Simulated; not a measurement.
# Te (C2/m): a series of runs, part 2 of 2

Earlier steps stand in the parts before.

### 3 Phonons, PBEsol

input.yaml

```yaml
crystal:
  lattice:
    - [3.8202894285, -2.1482026, 0.0]
    - [3.8202894285, 2.1482026, 0.0]
    - [-0.0942908673, 0.0, 5.9760906531]
  atoms:
    - { symbol: Te, position: [0.0, 0.0, 0.0] }
    - { symbol: Te, position: [0.30944661, 0.30944661, 0.33880949] }
    - { symbol: Te, position: [0.69055339, 0.69055339, 0.66119051] }
hamiltonian:
  xc: pbesol
  pseudopotentials: { kind: paw }
kpoints:
  mp_grid: { grid: [6, 6, 4] }
scf:
  occupations: { method: fermi_dirac, width: 0.05 }
phonons:
  method: dfpt
```

Potentials or basis: built-in PAW.

On the command line:

```console
dft run input.yaml --threads 2 --pin off --max-ram 5632MiB --backend cpu --events-out ev --progress --plain --runs-dir out
```

The program printed:

```text
Warning: RAYON_NUM_THREADS=2 ignored (pool sized by the plan → 2); use --threads N
zone centre: on kpoints.mp_grid the ground state, and the responses unless they are solved on pairs of k-points, stand on 47 of the mesh's 144 k-points, reduced under 2 symmetry operations, with k and −k counted as one. Each operation leaves every solved displacement unchanged or reverses it
Engine: dft, x86_64-unknown-linux-gnu
Pseudopotentials: kind: paw
Pseudopotential: Te, paw, valence charge 16, recommended cutoff 420 eV (normal), Te.paw
Functional definition: PBEsol
  exchange = pbesol_x
  correlation = pbesol_c
Crystal: 3 atoms, lattice volume = 98.089 Å³
Basis set: ecut = 420 eV, 1937 PW (Γ), exchange–correlation on 60×60×80 points (8 copies of the dense FFT grid, shifted against one another)
Bands: 29, of which v1, the nominal top of the filled ones, is band 24 counted from 1 (23 counted from 0)
Symmetry: 4 space group operations
k-points: 47 of 144 (irreducible under 2 space group operations, time reversal used)
Non-local potential: Te, projectors of the file, l = 0: 2, l = 1: 2, l = 2: 2, l = 3: 2
PAW form: soft (Blöchl's): semilocal exchange-correlation on the pseudo side does not see the compensation charge
PAW frozen core: Te, regenerated for the run's functional, and the local potential with it (the file was generated under x = pbe(κ = 0.804, μ = 0.2195149727645171), c = pbe(β = 0.06672455060314922))
PAW one-centre angular grid: Te, 590 points (default); XC on 64 Gauss nodes
Initial density: superposition of atomic densities (neutral atoms: chi_scale 0, normalization atom), corrected by the library's trained network
Initial wavefunctions: pseudopotential atomic-orbital guess
Functional: x = pbesol(κ = 0.804, μ = 0.12345679012345678), c = pbesol(β = 0.046)
SCF iter   1: F=—  HF=-20704.421020 eV  |F-HF|=—  |Δ(HF+E_count)|=         —  Δρ=2.38e-3  dr2=5.03e-3  ethr=1.77e-3  ⟨swp⟩=7.2  Hψ=6190  notcnv=0
preconditioner: auto → LDOS  [metal: Δε(μ)=0.071 eV  Ē_g=8.519 eV  σ=0.050 eV  W_gap=0.34  n_scr=22 (ndim 8)  ℏωp=15.9 eV  f_vac=0.016  D(μ)=0.73/eV (n_scr^D=2)  β→1.0]
SCF iter   2: F=—  HF=-20704.417458 eV  |F-HF|=—  |Δ(HF+E_count)|=   3.56e-3  Δρ=1.16e-3  dr2=2.12e-3  ethr=1.05e-5  ⟨swp⟩=2.1  Hψ=3094  notcnv=0  defer=9
SCF iter   3: F=—  HF=-20704.416677 eV  |F-HF|=—  |Δ(HF+E_count)|=   7.81e-4  Δρ=3.58e-4  dr2=1.44e-4  ethr=4.43e-6  ⟨swp⟩=2.0  Hψ=2491  notcnv=0  defer=9
SCF iter   4: F=—  HF=-20704.416625 eV  |F-HF|=—  |Δ(HF+E_count)|=   5.18e-5  Δρ=4.53e-5  dr2=1.71e-6  ethr=3.00e-7  ⟨swp⟩=2.0  Hψ=2481  notcnv=0  defer=9
SCF iter   5: F=—  HF=-20704.416626 eV  |F-HF|=—  |Δ(HF+E_count)|=   4.50e-8  Δρ=1.68e-5  dr2=5.67e-7  ethr=3.56e-9  ⟨swp⟩=2.0  Hψ=2509  notcnv=0  defer=9
SCF iter   6: F=—  HF=-20704.416625 eV  |F-HF|=—  |Δ(HF+E_count)|=   1.33e-7  Δρ=3.96e-6  dr2=1.36e-8  ethr=1.18e-9  ⟨swp⟩=2.0  Hψ=2484  notcnv=0  defer=9
SCF iter   7: F=—  HF=-20704.416625 eV  |F-HF|=—  |Δ(HF+E_count)|=   1.95e-9  Δρ=1.25e-6  dr2=2.70e-9  ethr=2.84e-11  ⟨swp⟩=2.0  Hψ=2502  notcnv=0  defer=9
SCF iter   8: F=—  HF=-20704.416625 eV  |F-HF|=—  |Δ(HF+E_count)|=  3.57e-10  Δρ=2.93e-7  dr2=9.42e-11  ethr=5.62e-12  ⟨swp⟩=3.0  Hψ=2544  notcnv=0  defer=9
SCF iter   9: F=-20704.416625 eV  HF=-20704.416625 eV  |F-HF|=7.28e-12  |Δ(HF+E_count)|=  1.09e-11  Δρ=6.43e-8  dr2=5.71e-12  ethr=1.00e-12  ⟨swp⟩=8.0  Hψ=6321  notcnv=0
SCF 1 converged in 9 iterations: F = -20704.416625 eV  dr2 = 5.71e-12
DFPT response loops at Γ: preconditioner auto → Kerker (q_TF=auto, 2.422 Å⁻¹) (partly filled bands, converged f_vac=0.014); β = 1.00, the filter's whole step (`scf.mixing.beta` (0.50) is not read by the response loops under this deck's `scf.mixing.preconditioner`; to damp them name `kerker` or `kerker_dos`, under which they read `scf.mixing.beta`, and type it under 1.00, their step now; both keys bind the ground state too); Broyden in place of MSR1
SCF converged after 9 iterations
Free energy (F): -20704.416625 eV
Harris-Foulkes:  -20704.416625 eV  (|F-HF|=7.28e-12)
Internal energy: -20704.409675 eV  (E = F + TS)
E sigma→0 (E₀):  -20704.413150 eV
Entropy (-TS):   -0.006951 eV (-2.317 meV/atom)
Fermi energy:    9.260519 eV
--- Per-component energies (eV) ---
  E_band       = -778.096458
  E_kinetic    = 540.528029
  E_local      = -3653.997649  (includes V_loc(G=0)·N_el)
  E_nonlocal   = -924.445116
  E_hartree    = 2354.956908
  E_xc         = -369.529157
  E_vxc        = -311.594430  (∫ρ·V_xc dr)
  E_paw        = -13752.700700  (= ΣΔE_a)
  E_vpaw       = -1138.500587  (= ΣTr[D̂ρ^β])
  E_aug_tail   = -0.000597  (compensation charges beyond the density's cutoff)
  E_ewald      = -4900.345838
  E_core_change = 1.124446  (= ΣΔE_core)
  E_smearing   = -0.006951  (= −TS)
  E_closure    = 0.000000  (closes the sum)
  Σ components = -20704.416625   (vs F -20704.416625, Δ=0.00e0)
--- Band table (eV; the first three rows and the last of 47) ---
  k-point 0: bands = ["-28.2102", "-28.1865", "-28.1572", "-28.1306", "-28.1163", "-28.1148", "-28.1050", "-28.0947", "-28.0923", "-28.0617", "-27.9503", "-27.9347", "-27.9002", "-27.7903", "-27.7902", "-4.4648", "-1.2727", "-1.1336", "6.5030", "6.5401", "6.9809", "7.1947", "7.5904", "7.8067", "10.2000", "10.2314", "10.7693", "13.9387", "14.3435"]
  k-point 1: bands = ["-28.2096", "-28.1866", "-28.1571", "-28.1313", "-28.1173", "-28.1111", "-28.1054", "-28.0942", "-28.0919", "-28.0664", "-27.9489", "-27.9347", "-27.9002", "-27.7902", "-27.7902", "-4.2515", "-2.5222", "0.1580", "5.9936", "6.5398", "6.6421", "7.7770", "8.0026", "8.0310", "9.7309", "9.7378", "10.1617", "13.2618", "14.5632"]
  k-point 2: bands = ["-28.2090", "-28.1867", "-28.1570", "-28.1319", "-28.1178", "-28.1073", "-28.1059", "-28.0934", "-28.0915", "-28.0719", "-27.9475", "-27.9348", "-27.9002", "-27.7902", "-27.7900", "-3.7690", "-3.3917", "0.8531", "5.4633", "6.5406", "6.6191", "8.0391", "8.4380", "8.8827", "9.0521", "9.1086", "9.4056", "12.9847", "14.1678"]
  k-point 46: bands = ["-28.2098", "-28.1865", "-28.1573", "-28.1304", "-28.1138", "-28.1044", "-28.1017", "-28.0935", "-28.0913", "-28.0713", "-27.9563", "-27.9348", "-27.9001", "-27.7903", "-27.7900", "-2.9729", "-1.9420", "-1.4196", "3.2709", "5.9436", "5.9802", "6.1062", "6.6675", "9.1388", "9.5035", "11.5619", "11.6651", "13.4539", "13.7755"]
--- Phonons (Γ-DFPT): 6 representative perturbations + reference, on 47 of 144 k-points (Σ response iterations 18) ---
  k mesh reduced under 2 symmetry operations, with k and −k counted as one. Each operation leaves every solved displacement unchanged or reverses it
  ASR residual: 1.491e-4 → 0.000e0 eV/Å²; symmetrization residual: 1.991e-5 eV/Å²
  ASR residual per site (eV/Å²): 1.49e-4 1.12e-4 1.12e-4
  Γ frequencies (cm⁻¹): -81.97 -74.59 0.00 0.00 0.00 49.34 57.41 88.46 111.52
  non-analytic LO–TO correction: not included (Born effective charges unavailable; polar crystals: no LO–TO splitting at Γ)
```

second_order_force_constants.tsv:

```text
# format = dft-second-order-force-constants/2
# a1_ang = 3.8202894285e0 -2.1482026e0 0e0
# a2_ang = 3.8202894285e0 2.1482026e0 0e0
[... 32 lines left out ...]
2	0	0	0	0	0	8.091771809781109e-1	6.315959180783993e-17	2.8444551413062996e-1	6.315959180783993e-17	-3.807676305527431e-1	-1.0089778953759674e-16	2.8444551413062996e-1	-1.0089778953759642e-16	-4.544032473640132e-1
2	1	0	0	0	1	-2.262326881769568e0	-6.524097477013705e-17	-2.938192296641353e-1	-6.524097477013705e-17	1.7668604551773375e0	-5.926241395391696e-16	-2.938192296641353e-1	-5.9262413953917e-16	-2.668941853999287e0
2	2	0	0	0	2	1.453149700791457e0	2.0813829622971166e-18	9.373715533505356e-3	2.0813829622971166e-18	-1.3860928246245945e0	6.935219290767664e-16	9.373715533505356e-3	6.935219290767664e-16	3.1233451013633005e0
```

Run time: 1.8 min. Hardware: 2 threads of AMD EPYC, shared host; peak memory 0.78 GiB.

What came out:

```
Free energy                   : -20704.4166 eV
Band gap on the k mesh        : none (metal or under the smearing width)
Highest phonon frequency at Γ : 112 cm⁻¹
Most unstable mode            : 82i cm⁻¹
```

Phonon frequencies in cm⁻¹ (negative: imaginary):
| q point | frequencies |
| --- | --- |
| (0.000, 0.000, 0.000) | -82 -75 0 0 0 49 57 88 112 |

Caveat: some modes are imaginary; the PAW data sets come from PBE, with cores solved anew for the run's functional, which leaves a small shift of forces and pressure.
